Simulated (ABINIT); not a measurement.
# BeTe: equation of state with PBE

Crystal: BeTe.

```
Te Be
1.0
     0.00000    2.77000    2.77000
     2.77000    0.00000    2.77000
     2.77000    2.77000    0.00000
Te Be
1 1
Cartesian
  4.1550 4.1550 4.1550
  0.0000 0.0000 0.0000
```

```json
{
  "Program": "ABINIT 10.8.3 (patched build)",
  "Task": "equation of state",
  "Functional": "PBE",
  "Potentials or basis": "JTH PAW PBE v2.0",
  "Cutoff": "517 eV",
  "k mesh": "8 × 8 × 8",
  "Occupations": "fermi-dirac, width 0.05 eV",
  "Spin": "no spin polarisation",
  "Fine-grid cutoff": "1034.03 eV"
}
```

```json
{
  "Equilibrium volume": "22.74 Å³/atom (rough: see the caveat)",
  "Bulk modulus": "58 GPa (rough)"
}
```

Energy against volume, from the lowest point:
| volume (Å³/atom) | energy (meV/atom) |
| --- | --- |
| 19.979 | 74.29 |
| 20.404 | 51.35 |
| 20.829 | 33.14 |
| 21.254 | 19.24 |
| 21.679 | 9.33 |
| 22.104 | 3.05 |
| 22.529 | 0.00 |

Run time: 56 s on 1 thread of Arm Neoverse V1, with other jobs on the host, peak memory 0.13 GiB.

Caveat: pressures at fixed basis lie under the slope of the energies; the minimum lies near or beyond the end of the volumes run. The run has no spin-orbit coupling, so splittings on Te are missing.
